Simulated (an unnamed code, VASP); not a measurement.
# AlP: VASP beside the unnamed code

```
CELL_PARAMETERS angstrom
3.86348 0.00000 0.00000
-1.93174 3.34587 0.00000
0.00000 0.00000 6.34144
ATOMIC_POSITIONS crystal
P 0.65102 0.33324 0.87313
P 0.33087 0.67341 0.37862
Al 0.66664 0.33968 0.49609
Al 0.32136 0.65772 0.00688
```

Change from the starting cell: atoms moved at random, drawn with an rms of 0.05 Å.

Alike in both runs: task single point; functional PBE; k mesh 8 × 8 × 4; occupations fermi-dirac, width 0.05 eV; no spin polarisation.

|  | VASP | unnamed code |
| --- | --- | --- |
| version | VASP 6.6.1 | unnamed code |
| potentials or method | VASP PAW PBE potentials, release 64 (P, Al) | unnamed-code PAW |
| plane-wave cutoff (eV) | 520 | 420 |
| valence electrons in the cell | 16 | 16 |

The unnamed code gave:

```
gap on the k mesh at the Fermi level (eV)       : 1.81
least direct gap on the mesh (eV)               : 2.29
pressure (GPa)                                  : 1.7
largest component of the traceless stress (GPa) : 0.45
rms of the force components (eV/Å)              : 0.258
```

Which values does VASP return?

gap on the k mesh at the Fermi level (eV): 1.81; least direct gap on the mesh (eV): 2.29; pressure (GPa): 1.6; largest component of the traceless stress (GPa): 0.45; rms of the force components (eV/Å): 0.258.

Atom by atom the forces differ by 0.001 eV/Å (rms over components). The functional is the same, so the differences come from potentials, cutoffs and numerics.

A k mesh can miss the band edges.

Time and hardware:

|  | VASP | unnamed code |
| --- | --- | --- |
| wall time | not given | 8.6 s |
| run on | 1 core | 2 threads |
| processor | AMD EPYC 9R45 (Zen 5) | Intel Xeon at 2.7 GHz |
| launch command | `mpirun -np 1 vasp_std > vasp.out` | `dft run input.yaml --threads 2 --pin off --max-ram 5120MiB --backend cpu --events-out ev --progress --plain --runs-dir out` |

Each run was timed once on a host shared with other jobs, which can slow it. A run may also have computed things that aren't shown. The unnamed code was a development build.
